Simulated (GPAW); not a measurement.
Here is a GPAW 26.7.0 calculation.

Contents of run.py:

```python
from ase.dft.bandgap import bandgap
from ase.io import read, write
from ase.units import GPa
from gpaw import GPAW, PW

atoms = read('NbIr.xyz')

calc = GPAW(mode=PW(600),
            xc='RPBE',
            kpts={'size': (9, 9, 7), 'gamma': True},
            occupations={'name': 'fermi-dirac', 'width': 0.05},
            nbands=27,
            convergence={'density': 1e-05, 'energy': 1e-05},
            maxiter=150,
            txt='gpaw.txt')
atoms.calc = calc
energy = atoms.get_potential_energy()
forces = atoms.get_forces()
stress = atoms.get_stress()
calc.write('gs.gpw')
write('result.traj', atoms)
print(f'Energy: {energy:.6f} eV')
print('Forces (eV/A):')
print(forces.round(4))
print('Stress (GPa):', (stress / GPa).round(3))
print('Fermi level:', round(calc.get_fermi_level(), 4), 'eV')
print(f'Gap: {bandgap(calc)[0]:.4f} eV, direct: {bandgap(calc, direct=True)[0]:.4f} eV')
```

NbIr.xyz

```xyz
2
Lattice="2.8503474350 0.0000000000 0.0000000000 0.0000000000 2.8503474350 0.0000000000 0.0000000000 0.0000000000 3.8610000000" Properties=species:S:1:pos:R:3 pbc="T T T"
Ir     0.0000000000      0.0000000000      0.0000000000
Nb     1.4251737175      1.4251737175      1.9305000000
```

Potentials or basis: the program's PAW data sets (release 1.2.1) made for this functional, pw.

Run with:

```sh
$ OMP_NUM_THREADS=1 python run.py
```

Q: Predict the pressure.

A: 8.9 GPa.

Q: Predict the band gap on the k mesh.

A: None (metal or under the smearing width).

Stress tensor (GPa, compression positive):
```
 8.15  0.00  0.00
 0.00  8.15  0.00
 0.00  0.00 10.48
```

Spin-orbit coupling is left out, which matters for the levels of Ir.

Run time: a run of the RPBE single point behind this (2 atoms in its input) needed 43 s (wall time) on one thread of Arm Neoverse V1. The host was shared with other jobs, which can slow a run.
